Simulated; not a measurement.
Crystal: BaHCl.

```
Ba Cl H
1.0
     4.40800    0.00000    0.00000
     0.00000    4.40800    0.00000
     0.00000    0.00000    7.20200
Ba Cl H
2 2 2
Direct
  0.50000 0.00000 0.78500
  0.00000 0.50000 0.21500
  0.50000 0.00000 0.35000
  0.00000 0.50000 0.65000
  0.50000 0.50000 0.00000
  0.00000 0.00000 0.00000
```

Program: an electronic-structure code. Alike in all runs: task band structure; potentials or basis built-in PAW; no spin polarisation; cell as given; k mesh 6 × 6 × 4; smearing fermi-dirac 0.05 eV.

Order these runs on this cell by their pressure, lowest first.
A. level r2SCAN; cutoff (eV) 500
B. level LDA; cutoff (eV) 420
C. level PBEsol; cutoff (eV) 420

B (-3.1 GPa), C (-1.6 GPa), A (0.1 GPa).

Caveats: the PAW data sets come from PBE, with cores solved anew for the run's functional, which leaves a small shift of forces and pressure.

Wall time of the runs with 6 atoms in the input: PBEsol band structure, 16 s; LDA band structure, 22 s; r2SCAN band structure, 29 s. They ran on 2 threads of Arm Neoverse V1. This isn't a like-for-like benchmark. The hosts were shared, and the program was a development build.
